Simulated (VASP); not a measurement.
Runs of VASP 6.6.1 on Mn3AgN. The structure is cubic, space group Pm-3m (No. 221). Conventional cell: a = 4.020 Å, b = 4.020 Å, c = 4.020 Å, α = 90.00°, β = 90.00°, γ = 90.00°. Around Ag (site symmetry m-3m) lie 12 Mn at 2.84 Å. Mn (site symmetry 4/mmm) has 2 N at 2.01 Å as nearest neighbours. N (site symmetry m-3m) has 6 Mn at 2.01 Å as nearest neighbours. 

```csv
level,potentials or basis,pressure (GPa),moment (μB)
PBEsol,"VASP PAW PBE potentials, release 64 (Ag, Mn_pv, N)",-,9.78
AM05,"VASP PAW PBE potentials, release 64 (Ag, Mn_pv, N)",-,9.72
TPSS,"VASP PAW PBE potentials, release 64 (Ag, Mn_pv, N)",(d),10.18
SCAN,"VASP PAW PBE potentials, release 64 (Ag, Mn_pv, N)",-1.0,(a)
PW91,"VASP PAW PBE potentials, release 64 (Ag, Mn_pv, N)",-,(b)
BLYP,"VASP PAW PBE potentials, release 64 (Ag, Mn_pv, N)",-,9.64
r2SCAN,"VASP PAW PBE potentials, release 64 (Ag, Mn_pv, N)",1.6,(c)
RPBE,"VASP PAW PBE potentials, release 64 (Ag, Mn_pv, N)",-,10.06
TB-mBJ,"VASP PAW PBE potentials, release 64 (Ag, Mn_pv, N)",-,10.36
revPBE,"VASP PAW PBE potentials, release 64 (Ag, Mn_pv, N)",-,10.03
LDA,"VASP PAW LDA potentials, release 64 (Ag, Mn_pv, N)",-,9.13
```

Alike in all rows: task band structure; spin collinear, ferromagnetic start; cell as given; k mesh 5 × 5 × 5; cutoff (eV) 520; smearing fermi-dirac 0.05 eV.

Q: Fill in the values left out.

A: (a) 10.88; (b) 9.57; (c) 10.92; (d) -4.5.

Caveats: only a ferromagnetic start was run, and an antiferromagnetic order may lie lower in energy; the PAW data sets were made with another functional, which shifts forces and pressure a little (some runs).

Runs at the PBE level aren't shown here.

Time and hardware: 11 timed runs behind this (inputs of 5 atoms) took 1.9 to 7.9 min of wall time each (median 2.4 min), on one MPI rank of AMD EPYC 9R45 (Zen 5). For example: PBEsol band structure, 1.9 min; RPBE band structure, 1.9 min; AM05 band structure, 2 min; PW91 band structure, 2.6 min; r2SCAN band structure, 6.8 min; SCAN band structure, 7.9 min. Launch command: `mpirun -np 1 vasp_std > vasp.out`. The times give a sense of scale, and aren't a controlled comparison. The hosts were shared with other jobs.
